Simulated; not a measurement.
## SCF log, CrF2

CrF2 is taken as an experimental structure (space group P2_1/c), 6 atoms in the cell. Source: COD entry 9009095; it may be a high-temperature, high-pressure or metastable form.

Computed with DFT, PBE+U, PAW, plane waves, scalar-relativistic.

The input:

```yaml
crystal:
  lattice:
    - [3.50500095, 0.0, 0.0]
    - [0.0, 4.718, 0.0]
    - [-2.9693198, 0.0, 4.70158162]
  atoms:
    - { symbol: Cr, position: [0.0, 0.0, 0.0], spin: 3.0 }
    - { symbol: Cr, position: [0.0, 0.5, 0.5], spin: -3.0 }
    - { symbol: F, position: [0.253, 0.297, 0.297] }
    - { symbol: F, position: [0.747, 0.797, 0.203] }
    - { symbol: F, position: [0.747, 0.703, 0.703] }
    - { symbol: F, position: [0.253, 0.203, 0.797] }
magnetization:
  spin_polarized: true
hamiltonian:
  xc: pbe
  pseudopotentials: { kind: paw }
  hubbard: { sites: [{ species: Cr, l: d, u_eff: 3.7 }] }
basis:
  ecutwfc: 420
kpoints:
  mp_grid: { grid: [7, 5, 5] }
scf:
  occupations: { method: fermi_dirac, width: 0.02 }
output:
  forces: true
  stress: true
```

What the program printed (shortened):

```
Cr: projections on atomic orbitals take those of the free atom [Ne] 3s2 3p6 3d5 4s1, of charge +0.00 (hamiltonian.pseudopotentials.projection_atoms); the dataset's partial waves leave at most 7.0e-7 of an orbital's norm unspanned inside its sphere
F: projections on atomic orbitals take those of the free atom [He] 2s2 2p5, of charge +0.00 (hamiltonian.pseudopotentials.projection_atoms); the dataset's partial waves leave at most 1.6e-8 of an orbital's norm unspanned inside its sphere
Pseudopotentials: kind: paw
Pseudopotential: Cr, paw, valence charge 14, recommended cutoff 420 eV (normal), Cr.paw
Pseudopotential: F, paw, valence charge 7, recommended cutoff 420 eV (normal), F.paw
Functional definition: PBE
Crystal: 6 atoms, lattice volume = 77.748 Å³
Basis set: ecut = 420 eV, 1517 PW (Γ), exchange–correlation on 48×64×80 points (8 copies of the dense FFT grid, shifted against one another)
Bands: 38, of which v1, the nominal top of the filled ones, is band 28 counted from 1 (27 counted from 0)
Symmetry: 2 space group operations
Space group: P-1 (ITA 2), of the structure as read, at distance tolerance 4.3e-5 Å
Magnetic group: BNS 14.79 (UNI 86), of the structure as read, at distance tolerance 4.3e-5 Å
k-points: 88 of 175
Non-local potential: Cr, projectors of the file, l = 0: 3, l = 1: 2, l = 2: 3, l = 3: 1
Non-local potential: F, projectors of the file, l = 0: 2, l = 1: 2, l = 2: 1
Initial density: superposition of atomic densities (chi_scale 0.1, normalization cell, long waves kept (reshape's long-wave potential 0.01 eV rms))
Starting moments: Σ|m| = 6 μB on 2 of 6 sites
Starting magnetic order: altermagnet, d-wave, bulk spin-momentum locking; spin-degenerate plane through Γ normal to [0 1 0] of the run's lattice
Initial wavefunctions: pseudopotential atomic-orbital guess
Functional: x = pbe(κ = 0.804, μ = 0.2195149727645171), c = pbe(β = 0.06672455060314922)
SCF iter   1: F=—  HF=-9992.627759 eV  |F-HF|=—  |Δ(HF+E_count)|=         —  Δρ=1.30e-1 (↑1.30e-1 ↓1.30e-1)  dr2=3.84e1  dr2_m=2.37e0  M=-0.000 μB ∫|m|=8.282 μB  β_m=1.00  ethr=3.10e-3  ⟨swp⟩=5.6  Hψ=23475  notcnv=0  defer=70
preconditioner: auto → Resta (q_TF=auto, 2.583 Å⁻¹)  ε∞=6.4  [insulator: Δε(μ)=0.278 eV  Ē_g=11.455 eV  σ=0.020 eV  W_gap=1.00  n_scr=22 (ndim 8)  ℏωp=26.6 eV  f_vac=0.042  D(μ)=0.00/eV (n_scr^D=0)  ε∞_Penn≈6.4]
spin=Collinear: Resta preconditioning applied to the charge; magnetization (m = ρ↑ − ρ↓) channel mixes plain (no charge-response kernel on spin).
SCF iter   2: F=—  HF=-9986.673177 eV  |F-HF|=—  |Δ(HF+E_count)|=    5.95e0  Δρ=2.89e-2 (↑2.89e-2 ↓2.89e-2)  dr2=1.44e0  dr2_m=1.51e-1  M=0.000 μB ∫|m|=8.183 μB  β_m=1.00  ethr=3.10e-3  ⟨swp⟩=3.0  Hψ=15462  notcnv=0  defer=534
SCF iter   3: F=—  HF=-9987.743235 eV  |F-HF|=—  |Δ(HF+E_count)|=    1.07e0  Δρ=1.78e-2 (↑1.78e-2 ↓1.78e-2)  dr2=4.93e-1  dr2_m=2.63e-2  M=0.000 μB ∫|m|=8.118 μB  β_m=1.00  ethr=2.57e-3  ⟨swp⟩=2.2  Hψ=9540  notcnv=0  defer=458
SCF iter   4: F=—  HF=-9988.406920 eV  |F-HF|=—  |Δ(HF+E_count)|=   6.64e-1  Δρ=6.42e-3 (↑6.42e-3 ↓6.42e-3)  dr2=4.65e-2  dr2_m=7.55e-3  M=0.000 μB ∫|m|=8.068 μB  β_m=0.30  ethr=8.80e-4  ⟨swp⟩=3.0  Hψ=13132  notcnv=0  defer=458
Mixer restart at iter 4: flushing history
spin-set hold released at iteration 4 (site moments contracting): the magnetisation degrees of freedom join the quasi-Newton model from the next iteration; the mixer history was flushed
SCF iter   5: F=—  HF=-9988.741628 eV  |F-HF|=—  |Δ(HF+E_count)|=   3.35e-1  Δρ=4.94e-3 (↑4.94e-3 ↓4.94e-3)  dr2=3.19e-2  dr2_m=4.63e-3  M=0.000 μB ∫|m|=8.044 μB  β_m=0.65  ethr=8.30e-5  ⟨swp⟩=2.3  Hψ=9526  notcnv=0  defer=414
SCF iter   6: F=—  HF=-9989.111819 eV  |F-HF|=—  |Δ(HF+E_count)|=   3.70e-1  Δρ=2.30e-3 (↑2.30e-3 ↓2.30e-3)  dr2=6.22e-3  dr2_m=3.92e-4  M=0.000 μB ∫|m|=7.987 μB  β_m=0.61  ethr=5.69e-5  ⟨swp⟩=3.0  Hψ=13718  notcnv=0  defer=414
SCF iter   7: F=—  HF=-9989.111507 eV  |F-HF|=—  |Δ(HF+E_count)|=   3.12e-4  Δρ=6.41e-4 (↑6.41e-4 ↓6.41e-4)  dr2=8.45e-4  dr2_m=1.08e-4  M=0.000 μB ∫|m|=7.983 μB  β_m=0.73  ethr=1.11e-5  ⟨swp⟩=2.0  Hψ=12299  notcnv=0  defer=408
SCF iter   8: F=—  HF=-9989.112453 eV  |F-HF|=—  |Δ(HF+E_count)|=   9.47e-4  Δρ=2.67e-4 (↑2.67e-4 ↓2.67e-4)  dr2=1.73e-4  dr2_m=1.57e-5  M=0.000 μB ∫|m|=7.980 μB  β_m=0.86  ethr=1.51e-6  ⟨swp⟩=2.0  Hψ=10428  notcnv=0  defer=408
SCF iter   9: F=—  HF=-9989.112714 eV  |F-HF|=—  |Δ(HF+E_count)|=   2.61e-4  Δρ=1.29e-4 (↑1.29e-4 ↓1.29e-4)  dr2=2.34e-5  dr2_m=3.84e-6  M=0.000 μB ∫|m|=7.979 μB  β_m=0.89  ethr=3.08e-7  ⟨swp⟩=2.0  Hψ=11678  notcnv=0  defer=408
SCF iter  10: F=—  HF=-9989.112745 eV  |F-HF|=—  |Δ(HF+E_count)|=   3.15e-5  Δρ=4.40e-5 (↑4.40e-5 ↓4.40e-5)  dr2=1.78e-6  dr2_m=6.05e-7  M=0.000 μB ∫|m|=7.978 μB  β_m=0.95  ethr=4.18e-8  ⟨swp⟩=2.0  Hψ=10960  notcnv=0  defer=408
SCF iter  11: F=—  HF=-9989.112751 eV  |F-HF|=—  |Δ(HF+E_count)|=   5.56e-6  Δρ=1.88e-5 (↑1.88e-5 ↓1.88e-5)  dr2=4.22e-7  dr2_m=1.01e-7  M=0.000 μB ∫|m|=7.979 μB  β_m=0.97  ethr=3.18e-9  ⟨swp⟩=2.0  Hψ=11208  notcnv=0  defer=408
SCF iter  12: F=—  HF=-9989.112752 eV  |F-HF|=—  |Δ(HF+E_count)|=   1.14e-6  Δρ=9.31e-6 (↑9.30e-6 ↓9.31e-6)  dr2=1.21e-7  dr2_m=2.05e-8  M=0.000 μB ∫|m|=7.979 μB  β_m=0.99  ethr=7.54e-10  ⟨swp⟩=2.0  Hψ=11208  notcnv=0  defer=408
SCF iter  13: F=-9989.112752 eV  HF=-9989.112752 eV  |F-HF|=3.85e-9  |Δ(HF+E_count)|=   2.19e-7  Δρ=2.63e-6 (↑2.62e-6 ↓2.63e-6)  dr2=9.99e-9  dr2_m=1.89e-9  M=0.000 μB ∫|m|=7.979 μB  ethr=1.79e-10  ⟨swp⟩=4.0  Hψ=18216  notcnv=0
SCF 1 converged in 13 iterations: F = -9989.112752 eV  dr2 = 9.99e-9
  greatest PAW one-centre occupation: 1.000 electrons in one spin orbital (limit 2), on the Cr atom at site 0 (counted from 0), in its partial waves of l = 0
SCF converged after 13 iterations
Magnetization: 0.0000 μB (28.0000 up, 28.0000 down)
Absolute magnetization: 7.9824 μB (∫|ρ↑−ρ↓|, with the PAW one-centre terms)
Spin contamination: 4.0004 ħ² per cell (⟨S²⟩ above its minimum at these occupations)
Per-site moments (μB) at R_I (Å): [(3.0846, 0.8160), (-3.0846, 0.8160), (-0.0114, 0.8160), (0.0114, 0.8160), (-0.0114, 0.8160), (0.0114, 0.8160)]
Free energy (F): -9989.112752 eV
Harris-Foulkes:  -9989.112752 eV  (|F-HF|=3.85e-9)
Internal energy: -9989.112752 eV  (E = F + TS)
E sigma→0 (E₀):  -9989.112752 eV
Fermi energy:    7.980022 eV
--- Per-component energies (eV) ---
  E_band       = -729.849437
  E_kinetic    = 1508.118401
  E_local      = -6029.557100  (includes V_loc(G=0)·N_el)
  E_nonlocal   = 466.698568
  E_hartree    = 2425.630706
  E_xc         = -592.633590
  E_vxc        = -757.186483  (∫ρ·V_xc dr)
  E_hubbard    = 1.746183  (on-site DFT+U / exact-exchange correction)
  E_vhub       = -12.790621  (the Hubbard potential's part of the band-sum identity)
  E_paw        = -3202.783563  (= ΣΔE_a)
  E_vpaw       = -756.407252  (= ΣTr[D̂ρ^β])
  E_aug_tail   = 0.008862  (compensation charges beyond the density's cutoff)
  E_ewald      = -4566.341219
  E_smearing   = -0.000000  (= −TS)
  E_closure    = -0.000000  (closes the sum)
  Σ components = -9989.112752   (vs F -9989.112752, Δ=0.00e0)
--- Forces (eV/Å), atoms counted from 1 ---
  atom   1  Cr     0.00000000     0.00000000     0.00000000
  atom   2  Cr     0.00000000     0.00000000     0.00000000
  atom   3  F      0.05309590     0.10805732     0.10703393
  atom   4  F     -0.05309580     0.10805741    -0.10703400
  atom   5  F     -0.05309590    -0.10805732    -0.10703393
  atom   6  F      0.05309580    -0.10805741     0.10703400
  max |Σ_I F_I| component: 1.39e-17 eV/Å
--- Stress (GPa, compression-positive) ---
        5.562864      -0.000001      -0.324353
       -0.000001       5.394993      -0.000000
       -0.324285      -0.000000       5.454097
  P = ⅓ Tr σ = 5.4707 GPa (54.707 kbar)
```

Among 14 converged runs of this cell from various starts and settings, this end is the lowest found.

The log names the space group P-1, not the crystal's P2_1/c, as the starting moments make like atoms unequal.

A static U favours moments and orbital order; the result depends on U and need not be the measured state.

The run took 21 s on 2 threads of Arm Neoverse V1 (shared host), peak memory 0.77 GiB.
